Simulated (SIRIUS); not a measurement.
## Ge: equation of state with BLYP

The system is Ge.

```xyz
2
Lattice="0.0000 2.8289 2.8289 2.8289 0.0000 2.8289 2.8289 2.8289 0.0000" Properties=species:S:1:pos:R:3 pbc="T T T"
Ge    4.2434    4.2434    4.2434
Ge    2.8289    2.8289    2.8289
```

```yaml
Program: SIRIUS 7.12.0
Task: equation of state
Functional: BLYP
Potentials_or_basis: all-electron FP-LAPW
Cutoff: 193 eV
Basis: apw+lo standard
k_mesh: 8 × 8 × 8
Occupations: fermi-dirac, width 0.05 eV
Spin: no spin polarisation
Muffin_tin_radii: Ge 2.23 bohr
Basis_cutoff_gk_cutoff: 3.77 1/bohr
Cutoff_of_density_and_potential_pw_cutoff: 20 1/bohr
lmax_of_the_basis: 10
lmax_of_density_and_potential: 8
Valence_relativity: iora
Core_states: Ge 1s2s2p
Local_orbitals_radial_functions: Ge 14
Smallest_sphere_radius_times_basis_cutoff: 8.41
```

| Property | Result |
| --- | --- |
| Equilibrium volume | 25.12 Å³/atom (rough: see the caveat) |
| Bulk modulus | 62 GPa (rough) |

Energy against volume, from the lowest point:
```
volume (Å³/atom)  energy (meV/atom)
          21.281             127.85
          21.733              94.52
          22.186              66.57
          22.639              43.52
          23.092              24.58
          23.545              10.47
          23.997               0.00
```

All runs of the series together: 4.4 min on 1 thread of Arm Neoverse V2, with other jobs on the host.

Caveat: the minimum lies near or beyond the end of the volumes run; the fit is doubtful: noisy points or a state that changes with volume.
